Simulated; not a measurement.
What moves the gap on the k mesh of KCl?

```yaml
crystal:
  lattice:
    - [0.00000, 3.15610, 3.15610]
    - [3.15610, 0.00000, 3.15610]
    - [3.15610, 3.15610, 0.00000]
  atoms:
    - { symbol: K, position: [0.00000, 0.00000, 0.00000] }
    - { symbol: Cl, position: [0.50000, 0.50000, 0.50000] }
```

Atom numbers follow the list: K1, Cl2.

The cell is a measured one (Crystallography Open Database entry 9003114); the temperature and pressure of the measurement aren't taken into account, and nothing was relaxed.

Level of theory: DFT, PBE, all-electron LAPW, scalar-relativistic.

Numerical set-up: a Γ-centred 7×7×7 k mesh, Fermi–Dirac smearing of 0.03 eV, basis error target 0.5 meV/atom, no spin polarisation.

Semilocal functionals give too small gaps.

In this reference run the gap on the k mesh is 5.16 eV. Each change below is made alone, on the same k mesh, with fractional coordinates held unless an atom is moved; x, y and z are the Cartesian axes.

**Question.** Order the changes by the shift of the gap on the k mesh, most negative first.
A. volume scaled by 0.98
B. xy engineering shear strain of +2 %
C. functional r2scan
D. volume scaled by 1.02
E. functional pbesol
F. volume scaled by 1.06

**Answer.** F (-0.19 eV), E (-0.16 eV), D (-0.07 eV), B (-0.02 eV), A (+0.07 eV), C (+0.64 eV).

Cost: 7 timed runs behind this (inputs of 2 atoms) needed 3.5 to 11 s of wall time each (median 5.2 s), on one thread of Intel Xeon Platinum 8488C (Sapphire Rapids), where recorded. Launch command: `dft run input.yaml --threads 1 --pin off --max-ram 2048MiB --backend cpu --events-out ev --progress --plain --runs-dir out`. Some hosts were shared with other jobs. The program was a development build.
